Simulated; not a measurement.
Debugging an equation of state with a fit of Se, space group Cmcm (Python API).

The script, `eos_se.py`:
```python
'''Energy against volume for Se, with a fit.'''

import argparse

import dft as az
import numpy as np
from scipy.optimize import curve_fit

parser = argparse.ArgumentParser(description='Energy against volume for Se, with a fit.')
parser.add_argument('--xc', default='pbesol', help='exchange-correlation functional')
parser.add_argument('--filling', required=True, help='how the bands are filled')
parser.add_argument('--scf-tol', type=float, required=True, help='SCF tolerance (eV)')
parser.add_argument('--ecut', type=float, required=True, help='plane-wave cutoff (eV)')
parser.add_argument('--kmesh', type=int, nargs=3, default=[8, 8, 4], help='k-point sampling')
args = parser.parse_args()

vectors0 = np.array([
    [1.394269, -4.039003, 0.0],
    [1.394269, 4.039003, 0.0],
    [0.0, 0.0, 4.613431],
])
sites = [
    ('Se', [0.935655, 0.064345, 0.25]),
    ('Se', [0.064345, 0.935655, 0.75]),
]


def build(cell):
    crystal = az.Crystal(lattice=az.Lattice.of(cell))
    for symbol, position in sites:
        crystal = crystal.atom(symbol, position)
    return crystal

def vinet(v, e0, v0, b0, b1):
    eta = (v / v0) ** (1 / 3)
    return e0 + 2 * b0 * v0 / (b1 - 1) ** 2 * (2 - (5 + 3 * b1 * (eta - 1) - 3 * eta) * np.exp(-1.5 * (b1 - 1) * (eta - 1)))


def main() -> None:
    # uniform scaling of the cell
    volumes, energies, pressures = [], [], []
    for scale in np.linspace(0.9, 1.1, 9):
        cell = vectors0 * scale ** (1 / 3)
        calculation = (
            build(cell).calculation()
            .functional(args.xc)
            .occupations(args.filling)
            .scf(tolerance=args.scf_tol)
            .basis(args.ecut)
            .kpoints(*args.kmesh)
            .stress()
        )
        summary = calculation.run(threads=1).report
        volumes.append(abs(np.linalg.det(cell)) / len(sites))
        energies.append(summary['free_energy_ev'] / len(sites))
        pressures.append(np.trace(summary['stress_gpa']) / 3)
        print(f'V = {volumes[-1]:8.4f} A^3/atom  F = {energies[-1]:.5f} eV/atom  P = {pressures[-1]:8.3f} GPa')

    guess = (min(energies), volumes[int(np.argmin(energies))], 0.5, 4.5)
    (e0, v0, b0, b1), _ = curve_fit(vinet, np.array(volumes), np.array(energies), p0=guess, maxfev=20000)
    print(f'Vinet fit: V0 = {v0:.4f} A^3/atom, B0 = {160.21766 * b0:.1f} GPa, B1 = {b1:.2f}')
    print('largest residual', round(1000 * float(np.abs(vinet(np.array(volumes), e0, v0, b0, b1) - energies).max()), 3), 'meV/atom')


if __name__ == '__main__':
    main()
```

```console
$ python eos_se.py --filling fixed --scf-tol 1e-10 --ecut 500.0
RunWarning: iter 1: σ=0 fill of 16 bands saw a band overlap (occupied 11.5377 eV > unoccupied 8.3089 eV) — on an unconverged iterate often a transient of an unconverged empty band; one that stands at the close is told there (band_overlap_at_count); if the run fails to converge, the spectrum is likely genuinely metallic at σ=0 — use a smearing of finite width or the tetrahedron method (which not every kind of run takes: see the entry of scf.occupations.method in the input reference), with at [...]
RunWarning: the bands overlap at the fill by count (16 filled at each k-point of a channel): the highest filled level, 11.542757 eV at k-index 0, stands 3.2880 eV over the lowest empty one, 8.254765 eV at k-index 40, so that a fill of the lowest levels lies lower and no gap is reported. A metal, or a carrier in a host's bands, wants a smearing of finite width or the tetrahedron method (`scf.occupations.method`). A defect's level that its images broaden is meant whole, and this fill is then the [...]
V =  23.3823 A^3/atom  F = -5423.45998 eV/atom  P =    7.914 GPa
V =  24.0318 A^3/atom  F = -5423.48766 eV/atom  P =    5.792 GPa
V =  24.6813 A^3/atom  F = -5423.50730 eV/atom  P =    3.938 GPa
V =  25.3308 A^3/atom  F = -5423.52007 eV/atom  P =    2.417 GPa
V =  25.9803 A^3/atom  F = -5423.52691 eV/atom  P =    0.988 GPa
V =  26.6298 A^3/atom  F = -5423.52832 eV/atom  P =   -0.264 GPa
V =  27.2794 A^3/atom  F = -5423.52498 eV/atom  P =   -1.360 GPa
V =  27.9289 A^3/atom  F = -5423.51747 eV/atom  P =   -2.320 GPa
V =  28.5784 A^3/atom  F = -5423.50633 eV/atom  P =   -3.158 GPa
Vinet fit: V0 = 26.4850 A^3/atom, B0 = 48.8 GPa, B1 = 4.17
largest residual 0.084 meV/atom
```
(Warnings from the package without file and line, shortened, repeats left out.)

No error stopped it. What is wrong with the input all the same?

The fault: fixed occupations, though the bands overlap at this level of theory. The correction:

```diff
--- before
+++ after
@@ -11,5 +11,6 @@
 parser.add_argument('--filling', required=True, help='how the bands are filled')
+parser.add_argument('--width-ev', type=float, required=True, help='smearing width (eV)')
 parser.add_argument('--scf-tol', type=float, required=True, help='SCF tolerance (eV)')
-parser.add_argument('--ecut', type=float, required=True, help='plane-wave cutoff (eV)')
-parser.add_argument('--kmesh', type=int, nargs=3, default=[8, 8, 4], help='k-point sampling')
+parser.add_argument('--ecut', type=float, default=500.0, help='plane-wave cutoff (eV)')
+parser.add_argument('--kmesh', type=int, nargs=3, required=True, help='k-point sampling')
 args = parser.parse_args()
@@ -46,3 +47,3 @@
             .functional(args.xc)
-            .occupations(args.filling)
+            .occupations(args.filling, width=args.width_ev)
             .scf(tolerance=args.scf_tol)
```

The mended script runs so:

```console
$ python eos_se.py --filling fermi_dirac --width-ev 0.05 --scf-tol 1e-10 --kmesh 8 8 4
V =  23.3823 A^3/atom  F = -5424.00235 eV/atom  P =    6.941 GPa
V =  24.0318 A^3/atom  F = -5424.02569 eV/atom  P =    4.626 GPa
V =  24.6813 A^3/atom  F = -5424.04025 eV/atom  P =    2.606 GPa
V =  25.3308 A^3/atom  F = -5424.04717 eV/atom  P =    0.843 GPa
V =  25.9803 A^3/atom  F = -5424.04739 eV/atom  P =   -0.696 GPa
V =  26.6298 A^3/atom  F = -5424.04178 eV/atom  P =   -2.041 GPa
V =  27.2794 A^3/atom  F = -5424.03107 eV/atom  P =   -3.216 GPa
V =  27.9289 A^3/atom  F = -5424.01591 eV/atom  P =   -4.240 GPa
V =  28.5784 A^3/atom  F = -5423.99687 eV/atom  P =   -5.132 GPa
Vinet fit: V0 = 25.6757 A^3/atom, B0 = 60.6 GPa, B1 = 4.34
largest residual 0.007 meV/atom
```

Absolute energies stand on the zero of these potentials, so only differences at equal settings mean something. Shape and fractional positions are held along the curve, so the bulk modulus is an upper value where they are free to relax, by a factor of two or more in layered or hydrogen-bonded cells. For a metal this k-point mesh is coarse: on a finer one energies can move by several to tens of meV an atom and pressures by half a GPa or more, differences at one mesh by less. Pressure is positive in compression. This isn't the structure that Se takes at ambient conditions. The whole script took 49 s on 1 thread of Intel(R) Xeon(R) Platinum 8259CL CPU @ 2.50GHz (Skylake/Cascade Lake), on a shared host, peak memory 0.51 GiB.
